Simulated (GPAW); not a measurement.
# Pb (Fm-3m) in GPAW: a series of runs

The runs below take Pb through relaxation of cell and atoms, with PW91, revPBE.

All numbers are computed with GPAW 26.7.0; they aren't measurements. Logs are shortened: lines on timing, memory, paths and dates and some standing lists are left out, and cuts for length are marked. The log counts tension as positive stress, the text compression.

**1. Starting point**

The structure is cubic, space group Fm-3m (No. 225). Conventional cell: a = 4.950 Å, b = 4.950 Å, c = 4.950 Å, α = 90.00°, β = 90.00°, γ = 90.00°. Pb (site symmetry m-3m) has 12 Pb at 3.50 Å as nearest neighbours.

**2. Relaxation of cell and atoms, PW91**

Contents of run.py:

```python
from ase.filters import FrechetCellFilter
from ase.io import read, write
from ase.optimize import BFGS
from gpaw import GPAW, PW, setup_paths

setup_paths.insert(0, '.')

atoms = read('POSCAR')

calc = GPAW(mode=PW(600),
            xc='GGA_X_PW91+GGA_C_PW91',
            kpts={'size': (9, 9, 9), 'gamma': True},
            occupations={'name': 'fermi-dirac', 'width': 0.05},
            nbands=14,
            convergence={'density': 1e-05, 'energy': 1e-05},
            maxiter=150,
            txt='gpaw.txt')
atoms.calc = calc
opt = BFGS(FrechetCellFilter(atoms), trajectory='relax.traj', logfile='-')
done = opt.run(fmax=0.02, steps=60)
calc.write('gs.gpw')
write('result.traj', atoms)
print('Converged:', done)
print('Cell:', atoms.cell.cellpar().round(4))
print('Volume:', round(atoms.get_volume(), 4))
print(atoms.get_scaled_positions().round(5))
```

Contents of POSCAR:

```
Pb
1.0
    0.0000000000      2.4750200000      2.4750200000
    2.4750200000      0.0000000000      2.4750200000
    2.4750200000      2.4750200000      0.0000000000
Pb
1
Direct
    0.0000000000      0.0000000000      0.0000000000
```

Potentials or basis: PAW data sets generated in the run's folder for this functional, pw.

The run is started by

```
$ gpaw-setup -f GGA_X_PW91+GGA_C_PW91 Pb
$ OMP_NUM_THREADS=1 python run.py
```

gpaw.txt:

```text
__  _  _
 | _ |_)|_||  |
 |__||  | ||/\| - 26.7.0

Input parameters:
  mode=PW(ecut=600.0),
  convergence={'density': 1e-05, 'energy': 1e-05},
  kpts=MonkhorstPack(size=(9, 9, 9), gamma=True),
  maxiter=150,
  nbands=14,
  occupations=Occupations(name='fermi-dirac', width=0.05),
  xc=XC(name='GGA_X_PW91+GGA_C_PW91')

Diagonalizing LCAO Hamiltonian
Converting LCAO to pw mode

       Pb

Atoms  # Å, Bohr magnetons
|   | symbol |        x |        y |        z |    initial magnetic moments |
|---|--------|----------|----------|----------|-----------------------------|
| 0 |     Pb | 0.000000 | 0.000000 | 0.000000 | ( 0.0000,  0.0000,  0.0000) |

Unit cell  # Å
| periodic |        x |        y |        z |  lengths |    angles |
|----------|----------|----------|----------|----------|-----------|
|      yes | 0.000000 | 2.475020 | 2.475020 | 3.500207 | 60.000000 |
|      yes | 2.475020 | 0.000000 | 2.475020 | 3.500207 | 60.000000 |
|      yes | 2.475020 | 2.475020 | 0.000000 | 3.500207 | 60.000000 |

Number of symmetries: 48
Symmetry operations  # r_c * U_cc + t_c -> r_c
|    | kind |            matrix            |
|----|------|------------------------------|
|  0 |  σ   |  1, 0, 0,  1, 0,-1,  1,-1, 0 |
|  1 |  C2  |  1, 0, 0,  1,-1, 0,  1, 0,-1 |
|  2 |  E   |  1, 0, 0,  0, 1, 0,  0, 0, 1 |
|  3 |  σ   |  1, 0, 0,  0, 0, 1,  0, 1, 0 |
|  4 |  C4  |  1, 0,-1,  1, 0, 0,  1,-1, 0 |
|  5 |  S6  |  1, 0,-1,  1,-1, 0,  1, 0, 0 |
|  6 |  σ   |  1, 0,-1,  0, 1,-1,  0, 0,-1 |
|  7 |  C3  |  1, 0,-1,  0, 0,-1,  0, 1,-1 |
|  8 |  S6  |  1,-1, 0,  1, 0, 0,  1, 0,-1 |
|  9 |  C4  |  1,-1, 0,  1, 0,-1,  1, 0, 0 |
| 10 |  C3  |  1,-1, 0,  0,-1, 1,  0,-1, 0 |
| 11 |  σ   |  1,-1, 0,  0,-1, 0,  0,-1, 1 |
| 12 |  σ   |  0, 1, 0,  1, 0, 0,  0, 0, 1 |
| 13 |  C4  |  0, 1, 0,  0, 1,-1, -1, 1, 0 |
| 14 |  C3  |  0, 1, 0,  0, 0, 1,  1, 0, 0 |
| 15 |  S6  |  0, 1, 0, -1, 1, 0,  0, 1,-1 |
| 16 |  C2  |  0, 1,-1,  1, 0,-1,  0, 0,-1 |
| 17 |  σ   |  0, 1,-1,  0, 1, 0, -1, 1, 0 |
| 18 |  S4  |  0, 1,-1,  0, 0,-1,  1, 0,-1 |
| 19 |  C4  |  0, 1,-1, -1, 1, 0,  0, 1, 0 |
| 20 |  C3  |  0, 0, 1,  1, 0, 0,  0, 1, 0 |
| 21 |  σ   |  0, 0, 1,  0, 1, 0,  1, 0, 0 |
| 22 |  S6  |  0, 0, 1,  0,-1, 1, -1, 0, 1 |
| 23 |  C4  |  0, 0, 1, -1, 0, 1,  0,-1, 1 |
| 24 |  S4  |  0, 0,-1,  1, 0,-1,  0, 1,-1 |
| 25 |  C3  |  0, 0,-1,  0, 1,-1,  1, 0,-1 |
| 26 |  C2  |  0, 0,-1,  0,-1, 0, -1, 0, 0 |
| 27 |  S6  |  0, 0,-1, -1, 0, 0,  0,-1, 0 |
| 28 |  S4  |  0,-1, 1,  1,-1, 0,  0,-1, 0 |
| 29 |  C4  |  0,-1, 1,  0, 0, 1, -1, 0, 1 |
| 30 |  C2  |  0,-1, 1,  0,-1, 0,  1,-1, 0 |
| 31 |  σ   |  0,-1, 1, -1, 0, 1,  0, 0, 1 |
| 32 |  C3  |  0,-1, 0,  1,-1, 0,  0,-1, 1 |
| 33 |  S6  |  0,-1, 0,  0, 0,-1, -1, 0, 0 |
| 34 |  S4  |  0,-1, 0,  0,-1, 1,  1,-1, 0 |
| 35 |  C2  |  0,-1, 0, -1, 0, 0,  0, 0,-1 |
| 36 |  C2  | -1, 1, 0,  0, 1, 0,  0, 1,-1 |
| 37 |  S6  | -1, 1, 0,  0, 1,-1,  0, 1, 0 |
| 38 |  S4  | -1, 1, 0, -1, 0, 1, -1, 0, 0 |
| 39 |  C3  | -1, 1, 0, -1, 0, 0, -1, 0, 1 |
| 40 |  S6  | -1, 0, 1,  0, 0, 1,  0,-1, 1 |
| 41 |  C2  | -1, 0, 1,  0,-1, 1,  0, 0, 1 |
| 42 |  C3  | -1, 0, 1, -1, 1, 0, -1, 0, 0 |
| 43 |  S4  | -1, 0, 1, -1, 0, 0, -1, 1, 0 |
| 44 |  C2  | -1, 0, 0,  0, 0,-1,  0,-1, 0 |
| 45 |  i   | -1, 0, 0,  0,-1, 0,  0, 0,-1 |
| 46 |  σ   | -1, 0, 0, -1, 1, 0, -1, 0, 1 |
| 47 |  C2  | -1, 0, 0, -1, 0, 1, -1, 1, 0 |
[... 137 lines left out ...]
Fermi level: 7.410
Eigenvalues  # (at kpt = [0.000, 0.000, 0.000])
| band index |      eig [eV] | occ [0-2] |
|------------|---------------|-----------|
|          0 |        -9.505 |     2.000 |
|          1 |        -9.505 |     2.000 |
|          2 |        -9.505 |     2.000 |
|          3 |        -9.365 |     2.000 |
|          4 |        -9.365 |     2.000 |
|          5 |        -4.148 |     2.000 |
|          6 |        14.910 |     0.000 |
|          7 |        14.910 |     0.000 |
|          8 |        14.910 |     0.000 |
|          9 |        17.456 |     0.000 |
|         10 |        19.047 |     0.000 |
|         11 |        20.059 |     0.000 |
|         12 |        20.059 |     0.000 |
|         13 |        20.059 |     0.000 |

No gap
No difference between direct/indirect transitions

Stress tensor  # eV/Ang^3
|         x |         y |         z |
|-----------|-----------|-----------|
| -0.011841 |  0.000000 |  0.000000 |
|  0.000000 | -0.011841 | -0.000000 |
|  0.000000 | -0.000000 | -0.011841 |

Forces  # eV/Ang
|        x |       y |       z |
|----------|---------|---------|
| -0.00000 | 0.00000 | 0.00000 |  # Pb   0

Interpolating wave functions to new cell

       Pb

Atoms  # Å, Bohr magnetons
|   | symbol |         x |        y |        z |    initial magnetic moments |
|---|--------|-----------|----------|----------|-----------------------------|
| 0 |     Pb | -0.000000 | 0.000000 | 0.000000 | ( 0.0000,  0.0000,  0.0000) |

Unit cell  # Å
| periodic |         x |        y |        z |  lengths |    angles |
|----------|-----------|----------|----------|----------|-----------|
|      yes | -0.000000 | 2.487748 | 2.487748 | 3.518207 | 60.000000 |
|      yes |  2.487748 | 0.000000 | 2.487748 | 3.518207 | 60.000000 |
|      yes |  2.487748 | 2.487748 | 0.000000 | 3.518207 | 60.000000 |

Number of symmetries: 48
Symmetry operations  # r_c * U_cc + t_c -> r_c
|    | kind |            matrix            |
|----|------|------------------------------|
|  0 |  σ   |  1, 0, 0,  1, 0,-1,  1,-1, 0 |
|  1 |  C2  |  1, 0, 0,  1,-1, 0,  1, 0,-1 |
|  2 |  E   |  1, 0, 0,  0, 1, 0,  0, 0, 1 |
|  3 |  σ   |  1, 0, 0,  0, 0, 1,  0, 1, 0 |
|  4 |  C4  |  1, 0,-1,  1, 0, 0,  1,-1, 0 |
|  5 |  S6  |  1, 0,-1,  1,-1, 0,  1, 0, 0 |
|  6 |  σ   |  1, 0,-1,  0, 1,-1,  0, 0,-1 |
|  7 |  C3  |  1, 0,-1,  0, 0,-1,  0, 1,-1 |
|  8 |  S6  |  1,-1, 0,  1, 0, 0,  1, 0,-1 |
|  9 |  C4  |  1,-1, 0,  1, 0,-1,  1, 0, 0 |
| 10 |  C3  |  1,-1, 0,  0,-1, 1,  0,-1, 0 |
| 11 |  σ   |  1,-1, 0,  0,-1, 0,  0,-1, 1 |
| 12 |  σ   |  0, 1, 0,  1, 0, 0,  0, 0, 1 |
| 13 |  C4  |  0, 1, 0,  0, 1,-1, -1, 1, 0 |
| 14 |  C3  |  0, 1, 0,  0, 0, 1,  1, 0, 0 |
| 15 |  S6  |  0, 1, 0, -1, 1, 0,  0, 1,-1 |
| 16 |  C2  |  0, 1,-1,  1, 0,-1,  0, 0,-1 |
| 17 |  σ   |  0, 1,-1,  0, 1, 0, -1, 1, 0 |
| 18 |  S4  |  0, 1,-1,  0, 0,-1,  1, 0,-1 |
| 19 |  C4  |  0, 1,-1, -1, 1, 0,  0, 1, 0 |
| 20 |  C3  |  0, 0, 1,  1, 0, 0,  0, 1, 0 |
| 21 |  σ   |  0, 0, 1,  0, 1, 0,  1, 0, 0 |
| 22 |  S6  |  0, 0, 1,  0,-1, 1, -1, 0, 1 |
| 23 |  C4  |  0, 0, 1, -1, 0, 1,  0,-1, 1 |
| 24 |  S4  |  0, 0,-1,  1, 0,-1,  0, 1,-1 |
| 25 |  C3  |  0, 0,-1,  0, 1,-1,  1, 0,-1 |
| 26 |  C2  |  0, 0,-1,  0,-1, 0, -1, 0, 0 |
| 27 |  S6  |  0, 0,-1, -1, 0, 0,  0,-1, 0 |
| 28 |  S4  |  0,-1, 1,  1,-1, 0,  0,-1, 0 |
| 29 |  C4  |  0,-1, 1,  0, 0, 1, -1, 0, 1 |
| 30 |  C2  |  0,-1, 1,  0,-1, 0,  1,-1, 0 |
| 31 |  σ   |  0,-1, 1, -1, 0, 1,  0, 0, 1 |
| 32 |  C3  |  0,-1, 0,  1,-1, 0,  0,-1, 1 |
| 33 |  S6  |  0,-1, 0,  0, 0,-1, -1, 0, 0 |
| 34 |  S4  |  0,-1, 0,  0,-1, 1,  1,-1, 0 |
| 35 |  C2  |  0,-1, 0, -1, 0, 0,  0, 0,-1 |
| 36 |  C2  | -1, 1, 0,  0, 1, 0,  0, 1,-1 |
| 37 |  S6  | -1, 1, 0,  0, 1,-1,  0, 1, 0 |
| 38 |  S4  | -1, 1, 0, -1, 0, 1, -1, 0, 0 |
| 39 |  C3  | -1, 1, 0, -1, 0, 0, -1, 0, 1 |
| 40 |  S6  | -1, 0, 1,  0, 0, 1,  0,-1, 1 |
| 41 |  C2  | -1, 0, 1,  0,-1, 1,  0, 0, 1 |
| 42 |  C3  | -1, 0, 1, -1, 1, 0, -1, 0, 0 |
| 43 |  S4  | -1, 0, 1, -1, 0, 0, -1, 1, 0 |
| 44 |  C2  | -1, 0, 0,  0, 0,-1,  0,-1, 0 |
| 45 |  i   | -1, 0, 0,  0,-1, 0,  0, 0,-1 |
| 46 |  σ   | -1, 0, 0, -1, 1, 0, -1, 0, 1 |
| 47 |  C2  | -1, 0, 0, -1, 0, 1, -1, 1, 0 |
[... 137 lines left out ...]
Fermi level: 7.240
Eigenvalues  # (at kpt = [0.000, 0.000, 0.000])
| band index |      eig [eV] | occ [0-2] |
|------------|---------------|-----------|
|          0 |        -9.671 |     2.000 |
|          1 |        -9.671 |     2.000 |
|          2 |        -9.671 |     2.000 |
|          3 |        -9.537 |     2.000 |
|          4 |        -9.537 |     2.000 |
|          5 |        -4.221 |     2.000 |
|          6 |        14.611 |     0.000 |
|          7 |        14.611 |     0.000 |
|          8 |        14.611 |     0.000 |
|          9 |        17.267 |     0.000 |
|         10 |        18.674 |     0.000 |
|         11 |        19.770 |     0.000 |
|         12 |        19.770 |     0.000 |
|         13 |        19.770 |     0.000 |

No gap
No difference between direct/indirect transitions

Stress tensor  # eV/Ang^3
|         x |         y |         z |
|-----------|-----------|-----------|
| -0.007133 |  0.000000 | -0.000000 |
|  0.000000 | -0.007133 |  0.000000 |
| -0.000000 |  0.000000 | -0.007133 |

Forces  # eV/Ang
|       x |        y |        z |
|---------|----------|----------|
| 0.00000 | -0.00000 | -0.00000 |  # Pb   0

Interpolating wave functions to new cell

       Pb

Atoms  # Å, Bohr magnetons
|   | symbol |         x |         y |        z |    initial magnetic moments |
|---|--------|-----------|-----------|----------|-----------------------------|
| 0 |     Pb | -0.000000 | -0.000000 | 0.000000 | ( 0.0000,  0.0000,  0.0000) |

Unit cell  # Å
| periodic |        x |        y |         z |  lengths |    angles |
|----------|----------|----------|-----------|----------|-----------|
|      yes | 0.000000 | 2.507936 |  2.507936 | 3.546757 | 60.000000 |
|      yes | 2.507936 | 0.000000 |  2.507936 | 3.546757 | 60.000000 |
|      yes | 2.507936 | 2.507936 | -0.000000 | 3.546757 | 60.000000 |

Number of symmetries: 48
Symmetry operations  # r_c * U_cc + t_c -> r_c
|    | kind |            matrix            |
|----|------|------------------------------|
|  0 |  σ   |  1, 0, 0,  1, 0,-1,  1,-1, 0 |
|  1 |  C2  |  1, 0, 0,  1,-1, 0,  1, 0,-1 |
|  2 |  E   |  1, 0, 0,  0, 1, 0,  0, 0, 1 |
|  3 |  σ   |  1, 0, 0,  0, 0, 1,  0, 1, 0 |
|  4 |  C4  |  1, 0,-1,  1, 0, 0,  1,-1, 0 |
|  5 |  S6  |  1, 0,-1,  1,-1, 0,  1, 0, 0 |
|  6 |  σ   |  1, 0,-1,  0, 1,-1,  0, 0,-1 |
|  7 |  C3  |  1, 0,-1,  0, 0,-1,  0, 1,-1 |
|  8 |  S6  |  1,-1, 0,  1, 0, 0,  1, 0,-1 |
|  9 |  C4  |  1,-1, 0,  1, 0,-1,  1, 0, 0 |
| 10 |  C3  |  1,-1, 0,  0,-1, 1,  0,-1, 0 |
| 11 |  σ   |  1,-1, 0,  0,-1, 0,  0,-1, 1 |
| 12 |  σ   |  0, 1, 0,  1, 0, 0,  0, 0, 1 |
| 13 |  C4  |  0, 1, 0,  0, 1,-1, -1, 1, 0 |
| 14 |  C3  |  0, 1, 0,  0, 0, 1,  1, 0, 0 |
| 15 |  S6  |  0, 1, 0, -1, 1, 0,  0, 1,-1 |
| 16 |  C2  |  0, 1,-1,  1, 0,-1,  0, 0,-1 |
| 17 |  σ   |  0, 1,-1,  0, 1, 0, -1, 1, 0 |
| 18 |  S4  |  0, 1,-1,  0, 0,-1,  1, 0,-1 |
| 19 |  C4  |  0, 1,-1, -1, 1, 0,  0, 1, 0 |
| 20 |  C3  |  0, 0, 1,  1, 0, 0,  0, 1, 0 |
| 21 |  σ   |  0, 0, 1,  0, 1, 0,  1, 0, 0 |
| 22 |  S6  |  0, 0, 1,  0,-1, 1, -1, 0, 1 |
| 23 |  C4  |  0, 0, 1, -1, 0, 1,  0,-1, 1 |
| 24 |  S4  |  0, 0,-1,  1, 0,-1,  0, 1,-1 |
| 25 |  C3  |  0, 0,-1,  0, 1,-1,  1, 0,-1 |
| 26 |  C2  |  0, 0,-1,  0,-1, 0, -1, 0, 0 |
| 27 |  S6  |  0, 0,-1, -1, 0, 0,  0,-1, 0 |
| 28 |  S4  |  0,-1, 1,  1,-1, 0,  0,-1, 0 |
| 29 |  C4  |  0,-1, 1,  0, 0, 1, -1, 0, 1 |
| 30 |  C2  |  0,-1, 1,  0,-1, 0,  1,-1, 0 |
| 31 |  σ   |  0,-1, 1, -1, 0, 1,  0, 0, 1 |
| 32 |  C3  |  0,-1, 0,  1,-1, 0,  0,-1, 1 |
| 33 |  S6  |  0,-1, 0,  0, 0,-1, -1, 0, 0 |
| 34 |  S4  |  0,-1, 0,  0,-1, 1,  1,-1, 0 |
| 35 |  C2  |  0,-1, 0, -1, 0, 0,  0, 0,-1 |
| 36 |  C2  | -1, 1, 0,  0, 1, 0,  0, 1,-1 |
| 37 |  S6  | -1, 1, 0,  0, 1,-1,  0, 1, 0 |
| 38 |  S4  | -1, 1, 0, -1, 0, 1, -1, 0, 0 |
| 39 |  C3  | -1, 1, 0, -1, 0, 0, -1, 0, 1 |
| 40 |  S6  | -1, 0, 1,  0, 0, 1,  0,-1, 1 |
| 41 |  C2  | -1, 0, 1,  0,-1, 1,  0, 0, 1 |
| 42 |  C3  | -1, 0, 1, -1, 1, 0, -1, 0, 0 |
| 43 |  S4  | -1, 0, 1, -1, 0, 0, -1, 1, 0 |
| 44 |  C2  | -1, 0, 0,  0, 0,-1,  0,-1, 0 |
| 45 |  i   | -1, 0, 0,  0,-1, 0,  0, 0,-1 |
| 46 |  σ   | -1, 0, 0, -1, 1, 0, -1, 0, 1 |
| 47 |  C2  | -1, 0, 0, -1, 0, 1, -1, 1, 0 |
[... 137 lines left out ...]
Fermi level: 6.974
Eigenvalues  # (at kpt = [0.000, 0.000, 0.000])
| band index |      eig [eV] | occ [0-2] |
|------------|---------------|-----------|
|          0 |        -9.929 |     2.000 |
|          1 |        -9.929 |     2.000 |
|          2 |        -9.929 |     2.000 |
|          3 |        -9.804 |     2.000 |
|          4 |        -9.804 |     2.000 |
|          5 |        -4.336 |     2.000 |
|          6 |        14.148 |     0.000 |
|          7 |        14.148 |     0.000 |
|          8 |        14.148 |     0.000 |
|          9 |        16.974 |     0.000 |
|         10 |        18.094 |     0.000 |
|         11 |        19.323 |     0.000 |
|         12 |        19.323 |     0.000 |
|         13 |        19.323 |     0.000 |

No gap
No difference between direct/indirect transitions

Stress tensor  # eV/Ang^3
|         x |         y |         z |
|-----------|-----------|-----------|
| -0.000422 | -0.000000 | -0.000000 |
| -0.000000 | -0.000422 |  0.000000 |
| -0.000000 |  0.000000 | -0.000422 |

Forces  # eV/Ang
|       x |       y |       z |
|---------|---------|---------|
| 0.00000 | 0.00000 | 0.00000 |  # Pb   0

# Writing to gs.gpw (mode='')
```

It took 23 s on 1 thread of Arm Neoverse V2, shared host; peak memory 0.16 GiB.

Results:

* Free energy: -3.8620 eV
* Relaxed volume: 31.55 Å³/atom
* Relaxed cell: a = 3.547 Å, b = 3.547 Å, c = 3.547 Å, α = 60.00°, β = 60.00°, γ = 60.00°
* Space group after relaxing (to 0.05 Å): Fm-3m (No. 225)
* Energy gained by relaxing: 7.2 meV/atom
* Ionic steps: 3
* Pressure after relaxing: 0.1 GPa
* Band gap on the k mesh: none (metal or under the smearing width)

Step by step:
```tsv
step	energy change (eV)	largest force (eV/Å)	pressure (GPa)	volume (Å³)
1	0.0000	0.0000	1.90	30.32
2	-0.0044	0.0000	1.14	30.79
3	-0.0072	0.0000	0.07	31.55
```

Final structure:
```
CELL_PARAMETERS angstrom
0.00000 2.50794 2.50794
2.50794 0.00000 2.50794
2.50794 2.50794 0.00000
ATOMIC_POSITIONS crystal
Pb 0.00000 0.00000 0.00000
```

Levels at points of the mesh, in eV from the Fermi level:
| k point | band 4 | band 5 | band 6 | band 7 | band 8 | band 9 | band 10 |
| --- | --- | --- | --- | --- | --- | --- | --- |
| (0.00, 0.00, 0.00) | -16.78 | -16.78 | -11.31 | 7.17 | 7.17 | 7.17 | 10.00 |

Caveat: the real-space grid changes only in steps as the cell moves.

**3. Relaxation of cell and atoms, revPBE**

run.py: that of step 2 with these lines changed.

```diff
@@ -3,5 +3,3 @@
 from ase.optimize import BFGS
-from gpaw import GPAW, PW, setup_paths
-
-setup_paths.insert(0, '.')
+from gpaw import GPAW, PW
 
@@ -10,3 +8,3 @@
 calc = GPAW(mode=PW(600),
-            xc='GGA_X_PW91+GGA_C_PW91',
+            xc='revPBE',
             kpts={'size': (9, 9, 9), 'gamma': True},
```

POSCAR is that of step 2.

Potentials or basis: the program's PAW data sets (release 1.2.1) made for this functional, pw.

The run is started by

```
$ OMP_NUM_THREADS=1 python run.py
```

It took 30 s on 1 thread of Arm Neoverse V2, shared host; peak memory 0.18 GiB.

It converged, with:

```
Free energy                            : -3.5138 eV
Relaxed volume                         : 32.56 Å³/atom
Relaxed cell                           : a = 3.584 Å, b = 3.584 Å, c = 3.584 Å, α = 60.00°, β = 60.00°, γ = 60.00°
Space group after relaxing (to 0.05 Å) : Fm-3m (No. 225)
Energy gained by relaxing              : 20.5 meV/atom
Ionic steps                            : 4
Pressure after relaxing                : 0.0 GPa
Band gap on the k mesh                 : none (metal or under the smearing width)
```

Step by step:
| step | energy change (eV) | largest force (eV/Å) | pressure (GPa) | volume (Å³) |
| --- | --- | --- | --- | --- |
| 1 | 0.0000 | 0.0000 | 3.16 | 30.32 |
| 2 | -0.0123 | 0.0000 | 1.89 | 31.11 |
| 3 | -0.0204 | 0.0000 | 0.19 | 32.41 |
| 4 | -0.0205 | 0.0000 | 0.01 | 32.56 |

Final structure:
```
Pb
1.0
     0.00000    2.53450    2.53450
     2.53450    0.00000    2.53450
     2.53450    2.53450    0.00000
Pb
1
Direct
  0.00000 0.00000 0.00000
```

Levels at points of the mesh, in eV from the Fermi level:
| k point | band 3 | band 4 | band 5 | band 6 | band 7 | band 8 | band 9 | band 10 |
| --- | --- | --- | --- | --- | --- | --- | --- | --- |
| (0.00, 0.00, 0.00) | -16.94 | -16.83 | -16.83 | -11.10 | 6.98 | 6.98 | 6.98 | 9.88 |

Caveat: the real-space grid changes only in steps as the cell moves. The run has no spin-orbit coupling, so splittings on Pb are missing.

**4. How close it comes**

Step 2. The cell as given is a measured one (30.32 Å³/atom); PW91 puts the equilibrium volume +4.0 % from it, thermal expansion not counted.

Step 3. The cell as given is a measured one (30.32 Å³/atom); revPBE puts the equilibrium volume +7.4 % from it, thermal expansion not counted.
